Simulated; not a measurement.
# TlBi2 (P6/mmm): a series of runs

The runs below take TlBi2 through relaxation of cell and atoms, single point, with RPBE, revPBE, BLYP, PBE.

Program: an electronic-structure code. These are calculated values, not measurements. Logs are shortened: lines on timing, memory, paths and dates and some standing lists are left out, and cuts for length are marked.

**1. The crystal as given**

The structure is hexagonal, space group P6/mmm (No. 191). Conventional cell: a = 5.709 Å, b = 5.709 Å, c = 3.394 Å, α = 90.00°, β = 90.00°, γ = 120.00°. Bi (site symmetry -6m2) has 5 Bi at 3.30 to 3.39 Å and 6 Tl at 3.71 Å as nearest neighbours. Around Tl (site symmetry 6/mmm) lie 2 Tl at 3.39 Å and 12 Bi at 3.71 Å.

The cell is a database's computed one.

**2. Relaxation of cell and atoms, RPBE**

input.yaml reads:

```yaml
crystal:
  lattice:
    - [5.7086645028, 0.0, 0.0]
    - [-2.8543322514, 4.9438484811, 0.0]
    - [0.0, 0.0, 3.39375558]
  atoms:
    - { symbol: Bi, position: [0.3333333333, 0.6666666667, 0.5] }
    - { symbol: Bi, position: [0.6666666667, 0.3333333333, 0.5] }
    - { symbol: Tl, position: [0.0, 0.0, 0.0] }
hamiltonian:
  xc: rpbe
  pseudopotentials: { kind: paw }
kpoints:
  mp_grid: { grid: [6, 6, 8] }
scf:
  occupations: { method: fermi_dirac, width: 0.05 }
output:
  forces: true
  stress: true
relax:
  f_tol: 0.01
  max_steps: 40
  cell: { stress_tol: 0.05 }
```

Potentials or basis: built-in PAW.

Launch:

```
dft run input.yaml --threads 2 --pin off --max-ram 5632MiB --backend cpu --events-out ev --progress --plain --runs-dir out
```

Output:

```text
Warning: RAYON_NUM_THREADS=2 ignored (pool sized by the plan → 2); use --threads N
Engine: dft, x86_64-unknown-linux-gnu
Pseudopotentials: kind: paw
Pseudopotential: Bi, paw, valence charge 15, recommended cutoff 420 eV (normal), Bi.paw
Pseudopotential: Tl, paw, valence charge 13, recommended cutoff 420 eV (normal), Tl.paw
Functional definition: RPBE
  parameter kappa = 0.804
  parameter beta = 0.06672455060314922
  exchange = rpbe_x(kappa = kappa, mu = beta*pi^2/3)
  correlation = pbe_c(beta = beta)
Crystal: 3 atoms, lattice volume = 95.781 Å³
Basis set: ecut = 420 eV, 1883 PW (Γ), exchange–correlation on 80×80×48 points (8 copies of the dense FFT grid, shifted against one another)
Bands: 26, of which v1, the nominal top of the filled ones, is band 22 counted from 1 (21 counted from 0)
Symmetry: 24 space group operations
Space group: P6/mmm (ITA 191), of the structure as read, at distance tolerance 4.6e-5 Å
k-points: 35 of 288
Non-local potential: Bi, projectors of the file, l = 0: 2, l = 1: 2, l = 2: 2, l = 3: 2
Non-local potential: Tl, projectors of the file, l = 0: 2, l = 1: 2, l = 2: 2, l = 3: 1
PAW form: soft (Blöchl's): semilocal exchange-correlation on the pseudo side does not see the compensation charge
PAW frozen core: Bi, regenerated for the run's functional, and the local potential with it (the file was generated under x = pbe(κ = 0.804, μ = 0.2195149727645171), c = pbe(β = 0.06672455060314922))
PAW frozen core: Tl, regenerated for the run's functional, and the local potential with it (the file was generated under x = pbe(κ = 0.804, μ = 0.2195149727645171), c = pbe(β = 0.06672455060314922))
PAW one-centre angular grid: Bi, 590 points (default); XC on 64 Gauss nodes
PAW one-centre angular grid: Tl, 590 points (default); XC on 64 Gauss nodes
Initial density: superposition of atomic densities (neutral atoms: chi_scale 0, normalization atom), corrected by the library's trained network
Initial wavefunctions: pseudopotential atomic-orbital guess
Functional: x = rpbe, c = pbe(β = 0.06672455060314922)
SCF iter   1: F=—  HF=-36283.340709 eV  |F-HF|=—  |Δ(HF+E_count)|=         —  Δρ=2.19e-3  dr2=5.72e-3  ethr=1.77e-3  ⟨swp⟩=6.5  Hψ=4266  notcnv=0
preconditioner: auto → Kerker (q_TF=auto, 2.387 Å⁻¹)  [metal: Δε(μ)=0.031 eV  Ē_g=17.482 eV  σ=0.050 eV  W_gap=0.15  n_scr=26 (ndim 8)  ℏωp=24.9 eV  f_vac=0.000  D(μ)=1.95/eV (n_scr^D=8)]
SCF iter   2: F=—  HF=-36283.338647 eV  |F-HF|=—  |Δ(HF+E_count)|=   2.06e-3  Δρ=9.49e-4  dr2=1.55e-3  ethr=1.33e-5  ⟨swp⟩=2.0  Hψ=1908  notcnv=0
SCF iter   3: F=—  HF=-36283.338536 eV  |F-HF|=—  |Δ(HF+E_count)|=   1.11e-4  Δρ=3.39e-4  dr2=2.74e-4  ethr=3.61e-6  ⟨swp⟩=2.1  Hψ=1086  notcnv=0
SCF iter   4: F=—  HF=-36283.338520 eV  |F-HF|=—  |Δ(HF+E_count)|=   1.60e-5  Δρ=7.64e-5  dr2=8.83e-6  ethr=6.38e-7  ⟨swp⟩=2.2  Hψ=1274  notcnv=0
SCF iter   5: F=—  HF=-36283.338522 eV  |F-HF|=—  |Δ(HF+E_count)|=   2.32e-6  Δρ=2.45e-5  dr2=8.17e-7  ethr=2.05e-8  ⟨swp⟩=2.3  Hψ=1308  notcnv=0
SCF iter   6: F=-36283.338522 eV  HF=-36283.338522 eV  |F-HF|=2.27e-9  |Δ(HF+E_count)|=   1.56e-7  Δρ=6.93e-6  dr2=5.60e-8  ethr=2.33e-10  ⟨swp⟩=5.1  Hψ=3731  notcnv=0
SCF 1 converged in 6 iterations: F = -36283.338522 eV  dr2 = 5.60e-8
relax step   1: F+E_penalty+E_count = -36283.33852222 eV  Δ(F+E_penalty+E_count) = +0.000e0 eV  max|allowed force component| = 1.912e-16 eV/Å  Δτ_max = 0.0000 Å  P = +2.339 GPa  Ω = 95.781 Å³  (6 SCF iters, dr2 threshold 1.00e-7 eV, accepted)
Crystal: 3 atoms, lattice volume = 101.805 Å³
Basis set: ecut = 420 eV, 1979 PW (Γ), exchange–correlation on 80×80×48 points (8 copies of the dense FFT grid, shifted against one another)
Initial density: handed on by an earlier stage of this run
Initial wavefunctions: those handed on with the density
iter 1 solved again at ethr=1.01e-5 eV; its pass at ethr=3.10e-3 eV (dr2=4.36e-3 eV) is discarded
SCF iter   1: F=—  HF=-36283.378125 eV  |F-HF|=—  |Δ(HF+E_count)|=         —  Δρ=1.03e-3  dr2=4.89e-3  ethr=1.01e-5  ⟨swp⟩=3.8  Hψ=5964  notcnv=0
preconditioner: auto → Kerker (q_TF=auto, 2.363 Å⁻¹)  [metal: Δε(μ)=0.019 eV  Ē_g=17.283 eV  σ=0.050 eV  W_gap=0.09  n_scr=26 (ndim 8)  ℏωp=24.1 eV  f_vac=0.000  D(μ)=2.09/eV (n_scr^D=8)]
SCF iter   2: F=—  HF=-36283.377488 eV  |F-HF|=—  |Δ(HF+E_count)|=   6.38e-4  Δρ=7.10e-4  dr2=2.41e-3  ethr=1.01e-5  ⟨swp⟩=1.0  Hψ=911  notcnv=0
SCF iter   3: F=—  HF=-36283.376883 eV  |F-HF|=—  |Δ(HF+E_count)|=   6.04e-4  Δρ=1.57e-4  dr2=9.33e-5  ethr=5.62e-6  ⟨swp⟩=2.0  Hψ=1035  notcnv=0
SCF iter   4: F=—  HF=-36283.376872 eV  |F-HF|=—  |Δ(HF+E_count)|=   1.11e-5  Δρ=4.82e-5  dr2=3.57e-6  ethr=2.17e-7  ⟨swp⟩=2.0  Hψ=1061  notcnv=0
SCF iter   5: F=-36283.376873 eV  HF=-36283.376873 eV  |F-HF|=3.89e-8  |Δ(HF+E_count)|=   1.18e-6  Δρ=1.17e-5  dr2=2.45e-7  ethr=6.98e-10  ⟨swp⟩=3.6  Hψ=3983  notcnv=0
SCF 2 converged in 5 iterations: F = -36283.376873 eV  dr2 = 2.45e-7
relax step   2: F+E_penalty+E_count = -36283.37687349 eV  Δ(F+E_penalty+E_count) = -3.835e-2 eV  max|allowed force component| = 2.961e-16 eV/Å  Δτ_max = 0.0000 Å  P = -0.084 GPa  Ω = 101.805 Å³  energy of the carried Pulay correction = -1.328e-3 eV  (5 SCF iters, dr2 threshold 3.00e-7 eV, accepted)
Crystal: 3 atoms, lattice volume = 101.603 Å³
Basis set: ecut = 420 eV, 1955 PW (Γ), exchange–correlation on 80×80×48 points (8 copies of the dense FFT grid, shifted against one another)
iter 1 solved again at ethr=1.40e-7 eV; its pass at ethr=3.10e-3 eV (dr2=6.03e-5 eV) is discarded
SCF iter   1: F=—  HF=-36283.377363 eV  |F-HF|=—  |Δ(HF+E_count)|=         —  Δρ=4.62e-5  dr2=4.87e-6  ethr=1.40e-7  ⟨swp⟩=3.0  Hψ=5368  notcnv=0
preconditioner: auto → Kerker (q_TF=auto, 2.364 Å⁻¹)  [metal: Δε(μ)=0.024 eV  Ē_g=17.281 eV  σ=0.050 eV  W_gap=0.12  n_scr=26 (ndim 8)  ℏωp=24.2 eV  f_vac=0.000  D(μ)=2.09/eV (n_scr^D=8)]
SCF iter   2: F=—  HF=-36283.377331 eV  |F-HF|=—  |Δ(HF+E_count)|=   3.18e-5  Δρ=3.00e-5  dr2=2.27e-6  ethr=1.13e-8  ⟨swp⟩=1.0  Hψ=910  notcnv=0
SCF iter   3: F=-36283.377331 eV  HF=-36283.377331 eV  |F-HF|=3.81e-9  |Δ(HF+E_count)|=   2.96e-7  Δρ=4.17e-6  dr2=2.92e-8  ethr=4.94e-10  ⟨swp⟩=3.9  Hψ=3888  notcnv=0
SCF 3 converged in 3 iterations: F = -36283.377331 eV  dr2 = 2.92e-8
relax step   3: F+E_penalty+E_count = -36283.37733063 eV  Δ(F+E_penalty+E_count) = -4.571e-4 eV  max|allowed force component| = 3.084e-16 eV/Å  Δτ_max = 0.0000 Å  P = -0.008 GPa  Ω = 101.603 Å³  energy of the carried Pulay correction = -1.287e-3 eV  (3 SCF iters, dr2 threshold 2.12e-7 eV, accepted)
Crystal: 3 atoms, lattice volume = 101.571 Å³
iter 1 solved again at ethr=1.17e-7 eV; its pass at ethr=3.10e-3 eV (dr2=5.02e-5 eV) is discarded
SCF iter   1: F=—  HF=-36283.377488 eV  |F-HF|=—  |Δ(HF+E_count)|=         —  Δρ=3.59e-5  dr2=1.99e-6  ethr=1.17e-7  ⟨swp⟩=3.1  Hψ=5368  notcnv=0
preconditioner: auto → Kerker (q_TF=auto, 2.364 Å⁻¹)  [metal: Δε(μ)=0.046 eV  Ē_g=17.282 eV  σ=0.050 eV  W_gap=0.23  n_scr=26 (ndim 8)  ℏωp=24.2 eV  f_vac=0.000  D(μ)=2.08/eV (n_scr^D=8)]
SCF iter   2: F=—  HF=-36283.377445 eV  |F-HF|=—  |Δ(HF+E_count)|=   4.25e-5  Δρ=2.38e-5  dr2=9.30e-7  ethr=4.62e-9  ⟨swp⟩=1.3  Hψ=993  notcnv=0
SCF iter   3: F=-36283.377445 eV  HF=-36283.377445 eV  |F-HF|=2.43e-9  |Δ(HF+E_count)|=   1.16e-8  Δρ=3.94e-6  dr2=2.30e-8  ethr=6.95e-11  ⟨swp⟩=4.0  Hψ=4279  notcnv=0
SCF 4 converged in 3 iterations: F = -36283.377445 eV  dr2 = 2.30e-8
relax step   4: F+E_penalty+E_count = -36283.37744528 eV  Δ(F+E_penalty+E_count) = -1.146e-4 eV  max|allowed force component| = 1.789e-16 eV/Å  Δτ_max = 0.0000 Å  P = +0.010 GPa  Ω = 101.571 Å³  energy of the carried Pulay correction = -1.281e-3 eV  (3 SCF iters, dr2 threshold 2.99e-8 eV, accepted)
Initial wavefunctions: pseudopotential atomic-orbital guess (no wavefunctions were taken with the density)
iter 1 solved again at ethr=1.70e-7 eV; its pass at ethr=3.10e-3 eV (dr2=7.33e-5 eV) is discarded
SCF iter   1: F=—  HF=-36283.377240 eV  |F-HF|=—  |Δ(HF+E_count)|=         —  Δρ=3.36e-4  dr2=3.70e-6  ethr=1.70e-7  ⟨swp⟩=3.3  Hψ=6985  notcnv=0
SCF iter   2: F=—  HF=-36283.378255 eV  |F-HF|=—  |Δ(HF+E_count)|=   1.02e-3  Δρ=1.70e-4  dr2=8.92e-7  ethr=8.60e-9  ⟨swp⟩=2.4  Hψ=1293  notcnv=0
SCF iter   3: F=—  HF=-36283.378605 eV  |F-HF|=—  |Δ(HF+E_count)|=   3.50e-4  Δρ=8.57e-6  dr2=9.17e-9  ethr=2.07e-9  ⟨swp⟩=2.1  Hψ=1317  notcnv=0
SCF iter   4: F=—  HF=-36283.378606 eV  |F-HF|=—  |Δ(HF+E_count)|=   7.23e-7  Δρ=9.27e-7  dr2=1.22e-9  ethr=2.13e-11  ⟨swp⟩=2.5  Hψ=1631  notcnv=0
SCF iter   5: F=—  HF=-36283.378606 eV  |F-HF|=—  |Δ(HF+E_count)|=   3.27e-9  Δρ=2.87e-7  dr2=1.94e-10  ethr=2.84e-12  ⟨swp⟩=2.5  Hψ=1325  notcnv=0
SCF iter   6: F=-36283.378606 eV  HF=-36283.378606 eV  |F-HF|=2.91e-11  |Δ(HF+E_count)|=  1.75e-10  Δρ=9.69e-8  dr2=1.36e-11  ethr=1.00e-12  ⟨swp⟩=5.3  Hψ=4697  notcnv=0
SCF 5 converged in 6 iterations: F = -36283.378606 eV  dr2 = 1.36e-11
relax step   5: F+E_penalty+E_count = -36283.37860570 eV  Δ(F+E_penalty+E_count) = -1.160e-3 eV  max|allowed force component| = 1.604e-16 eV/Å  Δτ_max = 0.0000 Å  P = +0.002 GPa  Ω = 101.571 Å³  stress off target by 2.90e-3 GPa  SCF on the basis re-selected at this cell (its energy is not comparable with the rows above)  (6 SCF iters)
basis re-selected at this cell: Δ(F+E_penalty+E_count) = -1.160e-3 eV, ΔP = -0.008 GPa vs the last step (what re-selecting the basis moved, of the pressure what is left beyond the Pulay correction that the steps carried, after the strain that the cell walked since its last selection, with what the two solves' SCF thresholds leave and, on support functions, any second-order correction that the steps lacked; it is no measure of the basis error at this ecutwfc). This SCF's stress stands 2.90e-3 GPa from its target on what of the cell is left free (relax.cell.stress_tol is 5.00e-2 GPa) and its largest allowed force component is 1.60e-16 eV/Å (relax.f_tol is 1.00e-2 eV/Å): within both
SCF converged after 6 iterations
Free energy (F): -36283.378606 eV
Harris-Foulkes:  -36283.378606 eV  (|F-HF|=2.91e-11)
Internal energy: -36283.362493 eV  (E = F + TS)
E sigma→0 (E₀):  -36283.370549 eV
Entropy (-TS):   -0.016113 eV (-5.371 meV/atom)
Fermi energy:    9.930821 eV
--- Per-component energies (eV) ---
  E_band       = -218.097856
  E_kinetic    = 934.893835
  E_local      = -3930.888627  (includes V_loc(G=0)·N_el)
  E_nonlocal   = 1435.917056
  E_hartree    = 1306.490782
  E_xc         = -533.361277
  E_vxc        = -428.714286  (∫ρ·V_xc dr)
  E_paw        = -31535.166486  (= ΣΔE_a)
  E_vpaw       = -842.286646  (= ΣTr[D̂ρ^β])
  E_aug_tail   = -0.000793  (compensation charges beyond the density's cutoff)
  E_ewald      = -3961.461785
  E_core_change = 0.214801  (= ΣΔE_core)
  E_smearing   = -0.016113  (= −TS)
  E_closure    = 0.000000  (closes the sum)
  Σ components = -36283.378606   (vs F -36283.378606, Δ=0.00e0)
--- Forces (eV/Å), atoms counted from 1 ---
  atom   1  Bi     0.00000000     0.00000000     0.00000000
  atom   2  Bi    -0.00000000    -0.00000000     0.00000000
  atom   3  Tl     0.00000000    -0.00000000     0.00000000
  max |Σ_I F_I| component: 1.85e-17 eV/Å
--- Stress (GPa, compression-positive) ---
        0.001896       0.000000       0.000000
        0.000000       0.001896       0.000000
        0.000000       0.000000       0.002905
  P = ⅓ Tr σ = 0.0022 GPa (0.022 kbar)
--- Relaxed structure (4 steps of the walk, 4 accepted, 1 SCFs on fresh bases) ---
  F+E_penalty+E_count = -36283.37860570 eV   max|allowed force component| = 1.604e-16 eV/Å   (the final SCF, on the basis selected at the relaxed cell)
  cell:  # Å, volume = 101.5710 Å³
    - [5.8342413776980235, 0.0, 0.0]
    - [-2.9171206888490118, 5.0526012448968105, 0.0]
    - [0.0, 0.0, 3.445644092031853]
  atoms:
    - { symbol: Bi, position: [0.3333333333333333, 0.6666666666666666, 0.5] }
    - { symbol: Bi, position: [0.6666666666666666, 0.3333333333333333, 0.5] }
    - { symbol: Tl, position: [1.4480619523225566e-34, 1.471674419892154e-34, 0.0] }
```

Run time: 9.8 s. Hardware: 2 threads of Intel Xeon Platinum 8175M at 2.50GHz (Skylake/Cascade Lake), shared host; peak memory 0.46 GiB.

What came out:

```
Free energy                            : -36283.3786 eV
Relaxed volume                         : 33.86 Å³/atom
Relaxed cell                           : a = 5.834 Å, b = 5.834 Å, c = 3.446 Å, α = 90.00°, β = 90.00°, γ = 120.00°
Space group after relaxing (to 0.05 Å) : P6/mmm (No. 191)
Energy gained by relaxing              : 13.4 meV/atom
Ionic steps                            : 5
Pressure after relaxing                : 0.0 GPa
```

The path:
| step | energy change (eV) | largest force (eV/Å) | volume (Å³) |
| --- | --- | --- | --- |
| 1 | 0.0000 | 0.0000 | 95.78 |
| 2 | -0.0384 | 0.0000 | 101.81 |
| 3 | -0.0388 | 0.0000 | 101.60 |
| 4 | -0.0389 | 0.0000 | 101.57 |
| 5 | -0.0401 | 0.0000 | 101.57 |

Final structure:
```yaml
crystal:
  lattice:
    - [5.83424, 0.00000, 0.00000]
    - [-2.91712, 5.05260, 0.00000]
    - [0.00000, 0.00000, 3.44564]
  atoms:
    - { symbol: Bi, position: [0.33333, 0.66667, 0.50000] }
    - { symbol: Bi, position: [0.66667, 0.33333, 0.50000] }
    - { symbol: Tl, position: [0.00000, 0.00000, 0.00000] }
```

Caveat: the plane-wave basis is chosen anew once the cell has moved, so the energies of steps on either side of that aren't comparable; spin-orbit coupling is left out, which moves the levels of the heavy elements; the PAW data sets come from PBE, with cores solved anew for the run's functional, which leaves a small shift of forces and pressure.

**3. Relaxation of cell and atoms, revPBE**

Changes to input.yaml since step 2:

```diff
@@ -10,3 +10,3 @@
 hamiltonian:
-  xc: rpbe
+  xc: revpbe
   pseudopotentials: { kind: paw }
```

Potentials or basis: built-in PAW.

Launch:

```
dft run input.yaml --threads 2 --pin off --max-ram 5632MiB --backend cpu --events-out ev --progress --plain --runs-dir out
```

Run time: 9.7 s. Hardware: 2 threads of Intel Xeon Platinum 8175M at 2.50GHz (Skylake/Cascade Lake), shared host; peak memory 0.46 GiB.

Results (log left out):

```
Free energy                            : -36270.1242 eV
Relaxed volume                         : 33.48 Å³/atom
Relaxed cell                           : a = 5.811 Å, b = 5.811 Å, c = 3.435 Å, α = 90.00°, β = 90.00°, γ = 120.00°
Space group after relaxing (to 0.05 Å) : P6/mmm (No. 191)
Energy gained by relaxing              : 8.9 meV/atom
Ionic steps                            : 5
Pressure after relaxing                : 0.0 GPa
```

The path:
```tsv
step	energy change (eV)	largest force (eV/Å)	volume (Å³)
1	0.0000	0.0000	95.78
2	-0.0253	0.0000	100.69
3	-0.0256	0.0000	100.46
4	-0.0257	0.0000	100.43
5	-0.0267	0.0000	100.43
```

Final structure:
```yaml
crystal:
  lattice:
    - [5.81062, 0.00000, 0.00000]
    - [-2.90531, 5.03214, 0.00000]
    - [0.00000, 0.00000, 3.43461]
  atoms:
    - { symbol: Bi, position: [0.33333, 0.66667, 0.50000] }
    - { symbol: Bi, position: [0.66667, 0.33333, 0.50000] }
    - { symbol: Tl, position: [0.00000, 0.00000, 0.00000] }
```

Caveat: the plane-wave basis is chosen anew once the cell has moved, so the energies of steps on either side of that aren't comparable; spin-orbit coupling is left out, which moves the levels of the heavy elements; the PAW data sets come from PBE, with cores solved anew for the run's functional, which leaves a small shift of forces and pressure.

[end of part 1 of 2]
